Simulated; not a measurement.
SrMg₂Sb₂ (started from an entry of an open crystallographic database) at its r2SCAN geometry, run at 4 levels of theory. No magnetic order and no zero-point or thermal motion.

The LDA input:
```yaml
crystal:
  lattice:
    - [4.7240204179, 0.0, 0.0]
    - [-2.362010209, 4.0911216899, 0.0]
    - [0.0, 0.0, 7.8616864685]
  atoms:
    - { symbol: Sr, position: [0.0, 0.0, 0.0] }
    - { symbol: Mg, position: [0.3333333333, 0.6666666667, 0.6274139479] }
    - { symbol: Mg, position: [0.6666666667, 0.3333333333, 0.3725860521] }
    - { symbol: Sb, position: [0.3333333333, 0.6666666667, 0.2580760724] }
    - { symbol: Sb, position: [0.6666666667, 0.3333333333, 0.7419239276] }
kpoints:
  mp_grid: { grid: [6, 6, 4] }
  band_path:
    path:
      - [0.0, 0.0, 0.0]
      - [0.5, 0.0, 0.0]
      - [0.3333333333, 0.3333333333, 0.0]
      - [0.0, 0.0, 0.5]
      - [0.5, 0.0, 0.5]
      - [0.3333333333, 0.3333333333, 0.5]
      - [0.0, 0.5, 0.0]
    npoints: 1
hamiltonian:
  xc: lda
scf:
  occupations: { method: fixed }
  n_extra_bands: 5
output:
  forces: true
  stress: true
  eigenvalues: true
```

Main results, then, where recorded, the levels near the gap in eV from the Fermi energy (columns number the bands from 0), one row a point of the path (Γ, M, K, A, L, H, M):
```
Crystal: 5 atoms, lattice volume = 151.939 Å³
Symmetry: 12 space group operations
Space group: P-3m1 (ITA 164)
```
```
Basis set: ecut = 420 eV, 2949 PW (Γ)
k-points: 24 of 144
SCF converged after 7 iterations
Free energy (F): -19923.110055 eV
Fermi energy:    6.554206 eV
--- Forces (eV/Å), atoms counted from 1 ---
  atom   1  Sr      0.00000      0.00000      0.00000
  atom   2  Mg      0.00000      0.00000      0.02207
  atom   3  Mg      0.00000      0.00000    -0.02207
  atom   4  Sb      0.00000      0.00000    -0.06763
  atom   5  Sb      0.00000      0.00000      0.06763
--- Stress (GPa, compression-positive) ---
       -2.285609       0.000000       0.000000
        0.000000      -2.285609       0.000000
        0.000000       0.000000      -2.380455
  P = ⅓ Tr σ = -2.3172 GPa (-23.172 kbar)
```
```tsv
band_25	band_26	band_27	band_28	band_29	band_30	band_31	band_32
-0.967	-0.967	-0.014	0.000	0.000	1.485	1.513	2.403
-3.134	-2.012	-1.605	-1.453	-0.986	0.934	2.644	2.775
-3.265	-2.983	-1.623	-1.623	-1.566	2.134	3.347	3.347
-2.038	-0.631	-0.631	-0.510	-0.510	1.530	2.252	2.662
-3.631	-1.684	-1.605	-0.812	-0.757	1.361	1.652	2.189
-3.416	-2.538	-2.284	-1.176	-1.176	2.101	2.101	3.465
-3.134	-2.012	-1.605	-1.453	-0.986	0.934	2.644	2.775
```

LDA gives an indirect gap of 0.93 eV, from Γ to M; the least direct gap is 1.49 eV at Γ.

PBE+SOC. Against the first input these blocks differ (the band path and keys that only write files left aside):
```yaml
hamiltonian:
  xc: pbe
scf:
  occupations: { method: fermi_dirac, width: 0.02 }
  n_extra_bands: 10
magnetization:
  noncollinear: true
  spin_orbit: true
```

```
Basis set: ecut = 420 eV, 2949 PW (Γ)
k-points: 24 of 144
SCF converged after 9 iterations
Free energy (F): -20370.140689 eV
Fermi energy:    7.404423 eV
--- Forces (eV/Å), atoms counted from 1 ---
  atom   1  Sr      0.00000      0.00000      0.00000
  atom   2  Mg      0.00000      0.00000      0.01066
  atom   3  Mg      0.00000      0.00000    -0.01066
  atom   4  Sb      0.00000      0.00000    -0.10474
  atom   5  Sb      0.00000      0.00000      0.10474
--- Stress (GPa, compression-positive) ---
        0.568880       0.000000       0.000000
        0.000000       0.568880       0.000000
        0.000000       0.000000       0.499638
  P = ⅓ Tr σ = 0.5458 GPa (5.458 kbar)
```
```tsv
band_50	band_51	band_52	band_53	band_54	band_55	band_56	band_57	band_58	band_59	band_60	band_61	band_62	band_63	band_64	band_65
-1.727	-1.727	-1.398	-1.398	-1.048	-1.048	-0.392	-0.392	-0.383	-0.383	0.983	0.983	1.092	1.092	1.881	1.881
-3.739	-3.739	-2.640	-2.640	-2.219	-2.219	-2.031	-2.031	-1.549	-1.549	0.395	0.395	2.119	2.119	2.239	2.239
-3.784	-3.784	-3.582	-3.582	-2.296	-2.296	-2.221	-2.221	-2.085	-2.085	1.606	1.606	2.788	2.788	2.824	2.824
-2.635	-2.635	-1.374	-1.374	-1.296	-1.296	-1.046	-1.046	-0.930	-0.930	1.047	1.047	1.733	1.733	2.113	2.113
-4.237	-4.237	-2.379	-2.379	-2.102	-2.102	-1.578	-1.578	-1.199	-1.199	0.811	0.811	1.096	1.096	1.726	1.726
-3.954	-3.954	-3.194	-3.194	-2.828	-2.828	-1.803	-1.803	-1.722	-1.722	1.549	1.549	1.557	1.557	2.888	2.888
-3.739	-3.739	-2.640	-2.640	-2.219	-2.219	-2.031	-2.031	-1.549	-1.549	0.395	0.395	2.119	2.119	2.239	2.239
```

The PBE+SOC gap is indirect, 0.78 eV (Γ to M), below the direct gap of 1.37 eV at Γ. With the atoms held, the mean pressure is +0.55 GPa (compression positive).

DDH-PBE0. Against the first input these blocks differ (the band path and keys that only write files left aside):
```yaml
crystal:
  host: atoms
kpoints:
  mp_grid: { grid: [6, 6, 2] }
hamiltonian:
  xc:
    exchange: pbe
    correlation: pbe
    exx: { coeff: inverse_dielectric }
```

```
ε∞ on k-mesh 6×6×4 of a primitive cell: xx 9.9701, yy 9.9701, zz 9.9932; 3/Tr ε∞, of that cell with its empty space = 0.1002225361432486
Basis set: ecut = 420 eV, 2949 PW (Γ)
k-points: 14 of 72
Exchange kernel: α = 0.1002, full range, Wigner–Seitz truncation, v(0) = 16508.1822 eV·Å³, q-mesh 6×6×2
hybrid outer 1: dexx = +1.308e-3 eV, tail = 2.74e-6 eV
hybrid outer 2: dexx = +9.863e-9 eV, tail = 2.88e-9 eV, Δε = 4.23e-4 eV, ΔF = 3.72e-4 eV/Å
hybrid SCF converged: 2 outer / 11 inner (+5 warm-up)
Free energy (F): -20368.906724 eV
Fermi energy:    6.555410 eV
--- Forces (eV/Å), atoms counted from 1 ---
  atom   1  Sr      0.00000      0.00000      0.00000
  atom   2  Mg      0.00000      0.00000      0.00692
  atom   3  Mg      0.00000      0.00000    -0.00692
  atom   4  Sb      0.00000      0.00000    -0.06255
  atom   5  Sb      0.00000      0.00000      0.06255
--- Stress (GPa, compression-positive) ---
        0.290603       0.000000       0.000000
        0.000000       0.290603       0.000000
        0.000000       0.000000       0.220680
  P = ⅓ Tr σ = 0.2673 GPa (2.673 kbar)
```
```tsv
band_25	band_26	band_27	band_28	band_29	band_30	band_31	band_32
-1.009	-1.009	-0.016	0.000	0.000	2.054	2.187	2.998
-3.280	-2.146	-1.659	-1.541	-1.026	1.433	3.226	3.330
-3.416	-3.131	-1.718	-1.718	-1.670	2.663	3.992	3.992
-2.090	-0.645	-0.645	-0.540	-0.540	2.134	2.811	3.242
-3.832	-1.764	-1.689	-0.865	-0.808	1.876	2.135	2.826
-3.592	-2.684	-2.382	-1.232	-1.232	2.638	2.638	3.984
-3.280	-2.146	-1.659	-1.541	-1.026	1.433	3.226	3.330
```

With DDH-PBE0 the valence top lies at Γ and the conduction bottom at M, 1.43 eV higher; the smallest vertical gap, at Γ, is 2.05 eV. The mean stress, +0.3 GPa, is small, and the program warns that its thresholds are loose for a hybrid's stress.

Question: Another run on the same cell gave
```
Basis set: ecut = 420 eV, 2949 PW (Γ)
k-points: 14 of 72
hybrid outer 1: dexx = +1.875e-2 eV, tail = 1.13e-4 eV
hybrid outer 2: dexx = +2.192e-6 eV, tail = 4.20e-8 eV, Δε = 3.46e-3 eV, ΔF = 3.22e-3 eV/Å
hybrid SCF converged: 2 outer / 13 inner (+5 warm-up)
Free energy (F): -20375.375970 eV
Fermi energy:    6.153906 eV
--- Forces (eV/Å), atoms counted from 1 ---
  atom   1  Sr      0.00000      0.00000      0.00000
  atom   2  Mg      0.00000      0.00000      0.00818
  atom   3  Mg      0.00000      0.00000    -0.00818
  atom   4  Sb      0.00000      0.00000    -0.00900
  atom   5  Sb      0.00000      0.00000      0.00900
--- Stress (GPa, compression-positive) ---
       -0.124403       0.000000       0.000000
        0.000000      -0.124403       0.000000
        0.000000       0.000000      -0.162327
  P = ⅓ Tr σ = -0.1370 GPa (-1.370 kbar)
```
```tsv
band_25	band_26	band_27	band_28	band_29	band_30	band_31	band_32
-1.074	-1.074	-0.022	0.000	0.000	2.803	2.982	3.800
-3.502	-2.322	-1.754	-1.656	-1.088	2.123	4.010	4.098
-3.645	-3.355	-1.845	-1.845	-1.807	3.377	4.867	4.867
-2.212	-0.675	-0.675	-0.577	-0.577	2.908	3.568	4.056
-4.118	-1.880	-1.805	-0.938	-0.877	2.605	2.826	3.613
-3.848	-2.883	-2.547	-1.314	-1.314	3.394	3.394	4.740
-3.502	-2.322	-1.754	-1.656	-1.088	2.123	4.010	4.098
```
Which level of theory and mesh gave it?

Answer: It is PBE0, judged by the exchange loop and the size of the gap (a near hybrid could fit too), on 6×6×2; the blocks that differ from the first input, but for the band path:
```yaml
kpoints:
  mp_grid: { grid: [6, 6, 2] }
hamiltonian:
  xc: pbe0
```
The PBE0 gap is indirect, 2.12 eV (Γ to M), below the direct gap of 2.80 eV at Γ. The mean stress, -0.1 GPa, is small, and the program warns that its thresholds are loose for a hybrid's stress.

The hybrids run on coarser meshes, which limits their stresses and small splittings of levels.

Totals of different functionals, or with and without spin-orbit coupling, can't be compared.

Only the levels marked +SOC include spin-orbit coupling.

The meshes of the hybrids are coarse, so their gaps aren't converged to the digits shown.

Time and hardware: 8 timed runs behind this (inputs of 5 atoms) took 3.1 s to 3 min of wall time each (median 31 s), on 2 threads of AMD EPYC 7R13 (Zen 3), plus one NVIDIA H100 GPU for 4 of the runs. Of these: LDA single point, 3.1 s on 2 threads; PBE band structure, 6 s on 2 threads; PBE relaxation, 9.9 s on 2 threads; r2SCAN relaxation, 20 s on 2 threads; PBE0 single point, 2 min on one NVIDIA H100 GPU, with 2 threads. Each time covers all that its run computed. The machines were shared, and the program was a development build.
